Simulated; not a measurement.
# CsH: the effect of functional

The system is CsH.

```
Cs H
1.0
     0.00000    3.22995    3.22995
     3.22995    0.00000    3.22995
     3.22995    3.22995    0.00000
Cs H
1 1
Direct
  0.00000 0.00000 0.00000
  0.50000 0.50000 0.50000
```

The cell isn't the ideal one: volume scaled by 1.04.

Alike in all runs:

```yaml
Program: an electronic-structure code
Task: single point
Potentials_or_basis: built-in PAW
k_mesh: 7 × 7 × 7
Occupations: fermi-dirac, width 0.05 eV
Spin: no spin polarisation
```

Problem. One run gave: gap on the mesh 2.94 eV; pressure -0.3 GPa. Which functional did it use?
A. LDA
B. r2SCAN
C. PBEsol

Solution. B.

```csv
functional,cutoff,gap on the mesh (eV),pressure (GPa)
LDA,420 eV (not typed: the program's choice for these potentials),2.27,-1.5
PBEsol,420 eV (not typed: the program's choice for these potentials),2.45,-0.8
r2SCAN,500 eV (not typed: the program's choice for these potentials),2.94,-0.3
```

Caveats: odd divisions of the mesh miss points on the zone boundary, where band edges often lie, so the gap on the mesh can be too wide; spin-orbit coupling is left out, which moves the levels of the heavy elements; the PAW data sets come from PBE, with cores solved anew for the run's functional, which leaves a small shift of forces and pressure.

A k mesh can miss the band edges.

Runs at the PBE level aren't shown here.

Wall time of the runs with 2 atoms in the input: LDA single point, 0.7 s; PBEsol single point, 0.76 s; r2SCAN single point, 1.7 s. They ran on 2 threads of Arm Neoverse V2. Launch command: `dft run input.yaml --threads 2 --pin off --max-ram 5632MiB --backend cpu --events-out ev --progress --plain --runs-dir out`. Each time covers all that its run computed. The hosts were shared with other jobs. The program was a development build.
